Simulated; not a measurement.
A plane-wave DFT run (scalar-relativistic PAW potentials unless the input names others): input and command.

```yaml
crystal:
  lattice:
    - [2.0936564891, 1.2087731376, 10.4340296434]
    - [-2.0936564891, 1.2087731376, 10.4340296434]
    - [0.0, -2.4175462751, 10.4340296434]
  atoms:
    - { symbol: Bi, position: [0.2109399361, 0.4975198994, 0.478322682] }
    - { symbol: Bi, position: [0.6044058275, 0.6044058275, 0.6044058275] }
    - { symbol: Se, position: [0.0, 0.0, 0.0] }
    - { symbol: Se, position: [0.2210304535, 0.2210304535, 0.2210304535] }
    - { symbol: Se, position: [0.7789695465, 0.7789695465, 0.7789695465] }
basis:
  ecutwfc: "120 eV"
kpoints:
  mp_grid: { grid: [6, 6, 6] }
hamiltonian:
  xc: pbe
scf:
  occupations: { method: gaussian, width: 0.05 }
  max_iter: 100
output:
  forces: true
  eigenvalues: true
  stress: true
```

```bash
dft run input.yaml --threads 2 --pin off --max-ram 5120MiB --backend cpu --events-out ev --progress --plain --runs-dir out
```

Abridged log:
```
Pseudopotentials: kind: paw
Pseudopotential: Bi, paw, valence charge 15, recommended cutoff 420 eV (normal)
Pseudopotential: Se, paw, valence charge 16, recommended cutoff 420 eV (normal)
Functional definition: PBE
Crystal: 5 atoms, lattice volume = 158.436 Å³
Basis set: ecut = 120 eV, 475 PW (Γ), FFT grids on a1−a3, a2−a3, a3, exchange–correlation on 30×30×80 points (8 copies of the dense FFT grid, shifted against one another)
Bands: 47, of which v1, the nominal top of the filled ones, is band 39 counted from 1 (38 counted from 0)
Symmetry: 1 space group operations
Space group: P1 (ITA 1), of the structure as read, at distance tolerance 5.4e-5 Å
k-points: 112 of 216 (time reversal used)
Initial density: superposition of atomic densities (neutral atoms: chi_scale 0, normalization atom), corrected by the library's trained network
Initial wavefunctions: pseudopotential atomic-orbital guess
Functional: x = pbe(κ = 0.804, μ = 0.21951497), c = pbe(β = 0.06672455)
SCF iter   1: F=—  HF=-40772.096572 eV  |F-HF|=—  |Δ(HF+E_count)|=         —  Δρ=4.08e-1  dr2=1.89e2  ethr=1.77e-3  ⟨swp⟩=6.5  Hψ=19670  notcnv=0  defer=19
SCF iter   2: F=—  HF=-40678.368641 eV  |F-HF|=—  |Δ(HF+E_count)|=    9.37e1  Δρ=1.95e-1  dr2=3.84e1  ethr=1.77e-3  ⟨swp⟩=4.0  Hψ=15472  notcnv=0  defer=180
SCF iter   3: F=—  HF=-40655.033655 eV  |F-HF|=—  |Δ(HF+E_count)|=    2.33e1  Δρ=2.36e-2  dr2=2.24e0  ethr=1.77e-3  ⟨swp⟩=4.0  Hψ=15076  notcnv=0  defer=121
automatic band count: iteration 3 solves 46 bands in place of 47: the levels show a gap, and the empty bands left out lie too high to hold charge; the band table lists the bands solved (type scf.n_extra_bands for more)
SCF iter   4: F=—  HF=-40654.786689 eV  |F-HF|=—  |Δ(HF+E_count)|=   2.47e-1  Δρ=1.32e-2  dr2=1.15e0  ethr=1.77e-3  ⟨swp⟩=2.1  Hψ=7827  notcnv=0  defer=120
automatic band count: iteration 4 solves 45 bands in place of 46: the levels show a gap, and the empty bands left out lie too high to hold charge; the band table lists the bands solved (type scf.n_extra_bands for more)
SCF iter   5: F=—  HF=-40654.699400 eV  |F-HF|=—  |Δ(HF+E_count)|=   8.73e-2  Δρ=5.84e-3  dr2=1.07e-1  ethr=1.47e-3  ⟨swp⟩=2.0  Hψ=5842  notcnv=0  defer=8
automatic band count: iteration 5 solves 44 bands in place of 45: the levels show a gap, and the empty bands left out lie too high to hold charge; the band table lists the bands solved (type scf.n_extra_bands for more)
SCF iter   6: F=—  HF=-40654.683453 eV  |F-HF|=—  |Δ(HF+E_count)|=   1.59e-2  Δρ=2.82e-3  dr2=3.14e-2  ethr=1.37e-4  ⟨swp⟩=2.0  Hψ=5870  notcnv=0  defer=43
SCF iter   7: F=—  HF=-40654.678307 eV  |F-HF|=—  |Δ(HF+E_count)|=   5.15e-3  Δρ=6.22e-4  dr2=1.51e-3  ethr=4.02e-5  ⟨swp⟩=2.0  Hψ=7261  notcnv=0  defer=43
SCF iter   8: F=—  HF=-40654.678496 eV  |F-HF|=—  |Δ(HF+E_count)|=   1.89e-4  Δρ=3.34e-4  dr2=3.91e-4  ethr=1.94e-6  ⟨swp⟩=2.0  Hψ=6161  notcnv=0  defer=43
SCF iter   9: F=—  HF=-40654.678603 eV  |F-HF|=—  |Δ(HF+E_count)|=   1.07e-4  Δρ=1.09e-4  dr2=5.65e-5  ethr=5.01e-7  ⟨swp⟩=1.9  Hψ=5687  notcnv=0  defer=43
SCF iter  10: F=—  HF=-40654.676005 eV  |F-HF|=—  |Δ(HF+E_count)|=   2.60e-3  Δρ=5.09e-5  dr2=1.27e-5  ethr=7.25e-8  ⟨swp⟩=2.0  Hψ=7535  notcnv=0  defer=43
SCF iter  11: F=—  HF=-40654.676008 eV  |F-HF|=—  |Δ(HF+E_count)|=   3.32e-6  Δρ=1.98e-5  dr2=7.06e-7  ethr=1.62e-8  ⟨swp⟩=2.0  Hψ=5635  notcnv=0  defer=43
SCF iter  12: F=-40654.676009 eV  HF=-40654.676009 eV  |F-HF|=1.12e-8  |Δ(HF+E_count)|=   5.71e-7  Δρ=2.72e-6  dr2=3.46e-8  ethr=1.28e-10  ⟨swp⟩=4.9  Hψ=19076  notcnv=0
SCF 1 converged in 12 iterations: F = -40654.676009 eV  dr2 = 3.46e-8
SCF converged after 12 iterations
Free energy (F): -40654.676009 eV
Harris-Foulkes:  -40654.676009 eV  (|F-HF|=1.12e-8)
Internal energy: -40654.676009 eV  (E = F + TS)
E sigma→0 (E₀):  -40654.676009 eV
Fermi energy:    6.528404 eV
--- Forces (eV/Å), atoms counted from 1 ---
  atom   1  Bi    11.02331316     6.15736618    -0.93977786
  atom   2  Bi    -0.44557688    -0.21247254    12.37613437
  atom   3  Se    -2.84500590    -0.55223760    -9.63742785
  atom   4  Se     0.44185086     0.24120198    -6.05666741
  atom   5  Se    -8.17454045    -5.63361242     4.25778525
--- Stress (GPa, compression-positive) ---
       -1.173334       2.425520      -7.525210
        2.425520      -9.236570      -8.617027
       -7.525211      -8.617028     -11.341501
  P = ⅓ Tr σ = -7.2505 GPa (-72.505 kbar)
```

**Question.** What should be changed?

**Answer.** The fault is a cutoff far too low (basis.ecutwfc: 420 → "120 eV", the first being the value of the sound run). Setting it back cures it. The log, from which this was withheld above, says: «Warning: basis.ecutwfc = 120 eV is below the records' recommended 420 eV, and the density's cutoff is lower with it unless basis.ecutrho_ratio is high enough to keep the records' density cutoff: compare with a run at a higher cutoff» The run converged all the same, with an energy at zero smearing 109.3 eV/atom above the reference's, pressure -7.25 GPa, largest force 12.661 eV/Å, gap on the mesh 0.35 eV, so convergence alone doesn't show that an input is right. A reference run from the same start on usual settings converged with pressure 3.92 GPa, largest force 4.130 eV/Å, gap on the mesh 0.69 eV.

It took 4.7 s on 2 threads of Intel(R) Xeon(R) 6975P-C (Granite Rapids), on a shared host, peak memory 0.41 GiB.